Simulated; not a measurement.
## Ce: band structure with r2SCAN

Crystal: Ce.

```
CELL_PARAMETERS angstrom
-1.94330 1.94330 1.94330
1.94330 -1.94330 1.94330
1.94330 1.94330 -1.94330
ATOMIC_POSITIONS crystal
Ce 0.00000 0.00000 0.00000
```

This isn't the form of Ce at room conditions, which is fcc.

```yaml
Program: an electronic-structure code
Task: band structure
Functional: r2SCAN
Potentials_or_basis: all-electron LAPW, scalar-relativistic
Cutoff: 164 eV (chosen from the basis error)
Basis_error_allowed: 0.001 eV/atom
k_mesh: 10 × 10 × 10
Occupations: fermi-dirac, width 0.05 eV
Spin: collinear spin, ferromagnetic start
Starting_moments: "[1.0] μB"
```

| Quantity | Value |
| --- | --- |
| Pressure | 1.2 GPa |
| Band gap along the path | none (metal or under the smearing width) |
| Net moment | 1.59 μB per cell |
| Absolute moment | 1.59 μB per cell |
| Site moments | Ce +1.37 μB |

Levels at the corners of the path, in eV from the Fermi level:
Spin up:
```
point  band 12  band 13  band 14  band 15  band 16  band 17  band 18  band 19
    Γ   -17.28    -3.73    -0.27    -0.27    -0.27     1.23     1.23     1.23
    H   -18.81    -3.10    -3.10     0.59     0.59     0.59     0.74     0.83
    N   -17.33    -2.71    -0.83    -0.11     0.25     0.39     0.87     0.93
    Γ   -17.28    -3.73    -0.27    -0.27    -0.27     1.23     1.23     1.23
    P   -18.54     0.27     0.27     0.27     0.35     0.35     0.35     0.99
    H   -18.81    -3.10    -3.10     0.59     0.59     0.59     0.74     0.83
```
Spin down:
```tsv
point	band 9	band 10	band 11	band 12	band 13	band 14	band 15	band 16	band 17	band 18
Γ	-35.54	-16.69	-16.69	-16.69	-2.72	1.14	1.14	1.14	1.71	1.71
H	-34.84	-18.15	-18.15	-18.15	-2.49	-2.49	1.07	1.31	1.31	1.31
N	-35.12	-18.95	-17.36	-16.75	-1.86	0.11	1.05	1.15	1.31	1.78
Γ	-35.54	-16.69	-16.69	-16.69	-2.72	1.14	1.14	1.14	1.71	1.71
P	-35.08	-17.92	-17.92	-17.92	1.10	1.10	1.10	1.33	1.62	1.62
H	-34.84	-18.15	-18.15	-18.15	-2.49	-2.49	1.07	1.31	1.31	1.31
```

It took 36 s on 2 threads of AMD EPYC 7R43 64-Core Processor (Zen 3) (shared host), peak memory 0.51 GiB.

Caveat: an open f shell can end in a state above the lowest; the magnetic or orbital state may not be the lowest; spin-orbit coupling is left out, which moves the levels of the heavy elements. The state reached can hang on the start; a lower one may exist.
